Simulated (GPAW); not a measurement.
The system is Mn3Si.

```
Mn Si
1.0
     0.00000    2.86100    2.86100
     2.86100    0.00000    2.86100
     2.86100    2.86100    0.00000
Mn Si
3 1
Direct
  0.75000 0.75000 0.75000
  0.25000 0.25000 0.25000
  0.50000 0.50000 0.50000
  0.00000 0.00000 0.00000
```

```yaml
Program: GPAW 26.7.0
Task: relaxation of cell and atoms
Functional: PBEsol
Dispersion: D3
Potentials_or_basis: PAW data sets generated in the run's folder for this functional
Cutoff: 600 eV
Basis: pw
k_mesh: 6 × 6 × 6
Occupations: fermi-dirac, width 0.05 eV
Spin: collinear spin, ferromagnetic start
Starting_moments: "[4.0, 4.0, 4.0, 0.0] μB"
```

At the start: pressure -18.5 GPa; volume 11.71 Å³/atom.

Q: How do energy, volume and symmetry change on relaxing?

A: Over 4 steps the energy falls by 65.7 meV/atom and the volume is 10.67 Å³/atom (-8.9 %); space group Fm-3m (No. 225, to 0.05 Å); moment 1.09 μB per cell.

The path:
| step | energy change (eV) | largest force (eV/Å) | pressure (GPa) | volume (Å³) |
| --- | --- | --- | --- | --- |
| 1 | 0.0000 | 0.0000 | -18.48 | 46.84 |
| 2 | -0.0722 | 0.0000 | -16.16 | 46.16 |
| 3 | -0.2584 | 0.0000 | 2.65 | 42.17 |
| 4 | -0.2628 | 0.0000 | -0.27 | 42.67 |

Final structure:
```cif
data_structure
_symmetry_space_group_name_H-M 'P 1'
_symmetry_Int_Tables_number 1
_cell_length_a 3.9223
_cell_length_b 3.9223
_cell_length_c 3.9223
_cell_angle_alpha 60.000
_cell_angle_beta 60.000
_cell_angle_gamma 60.000
_cell_volume 42.67
loop_
_atom_site_label
_atom_site_type_symbol
_atom_site_fract_x
_atom_site_fract_y
_atom_site_fract_z
_atom_site_occupancy
Mn1 Mn 0.75000 0.75000 0.75000 1
Mn2 Mn 0.25000 0.25000 0.25000 1
Mn3 Mn 0.50000 0.50000 0.50000 1
Si1 Si 0.00000 0.00000 0.00000 1
```

Caveat: each step starts from the last one's moments, so a moment once lost doesn't come back; the real-space grid changes only in steps as the cell moves; pairwise dispersion overbinds metals, which lowers pressure and volume.

The PBEsol+D3 cell relaxation behind this (4 atoms in its input) needed 8.5 min of wall time on one thread of Arm Neoverse V2. The host was shared with other jobs.
